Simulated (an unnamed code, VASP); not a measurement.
**Cr: VASP beside the unnamed code**

```xyz
1
Lattice="-1.4095 1.4095 1.4095 1.4095 -1.4095 1.4095 1.4095 1.4095 -1.4095" Properties=species:S:1:pos:R:3 pbc="T T T"
Cr    0.0000    0.0000    0.0000
```

Alike in both runs: task single point; functional PBE; k mesh 20 × 20 × 20; occupations gaussian, width 0.1 eV; no spin polarisation.

|  | VASP | unnamed code |
| --- | --- | --- |
| version | VASP 6.6.1 | unnamed code |
| potentials or method | VASP PAW PBE potentials, release 64 (Cr_pv) | scalar-relativistic, plane waves, PAW |
| plane-wave cutoff (eV) | 520 | 420 |
| valence electrons in the cell | 12 | 14 |

|  | VASP | unnamed code | unnamed code less VASP |
| --- | --- | --- | --- |
| gap on the k mesh at the Fermi level (eV) | none | none | - |
| pressure (GPa) | 7.8 | 8.4 | +0.54 |

A gap of «none» marks a metal or a gap that the smearing closes. The two sets of potentials don't hold the same shells in valence.

Caveats: the run has no spin polarisation. Spin polarisation is off, so any magnetic state and its effect on volume and gap are missing.

Run times:

- unnamed code: 2.6 s of wall time on 1 thread (processor not recorded), started by `dft run input.yaml --threads 1 --pin off --max-ram 2560MiB --backend cpu --events-out ev --progress --plain --runs-dir out`.

Each run was timed once on a host shared with other jobs, which can slow it. A run may also have computed things that aren't shown. The unnamed code was a development build. These times show the scale of the cost.
